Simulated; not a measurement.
# Hf: the effect of functional

Crystal: Hf.

```
CELL_PARAMETERS angstrom
-1.80500 1.80500 1.80500
1.80500 -1.80500 1.80500
1.80500 1.80500 -1.80500
ATOMIC_POSITIONS crystal
Hf 0.00000 0.00000 0.00000
```

This isn't the form of Hf at room conditions, which is hcp.

Alike in all runs:

```yaml
Program: an electronic-structure code
Potentials_or_basis: all-electron LAPW, scalar-relativistic
Basis_error_allowed: 0.001 eV/atom
k_mesh: 10 × 10 × 10
Occupations: fermi-dirac, width 0.05 eV
Spin: no spin polarisation
```

Problem. One run gave: pressure -5.5 GPa. Which functional did it use?
A. r2SCAN
B. LDA
C. PBEsol

Solution. A.

```csv
functional,cutoff,pressure (GPa)
LDA,214 eV,-12.6
PBEsol,213 eV,-9.0
r2SCAN,213 eV,-5.5
```

Not every run made on this cell is shown here.

Run times: 3 timed runs behind this needed 6 to 6.9 s of wall time each, on one thread of Arm Neoverse V1 or Arm Neoverse V2. The hosts were shared, and the program was a development build.
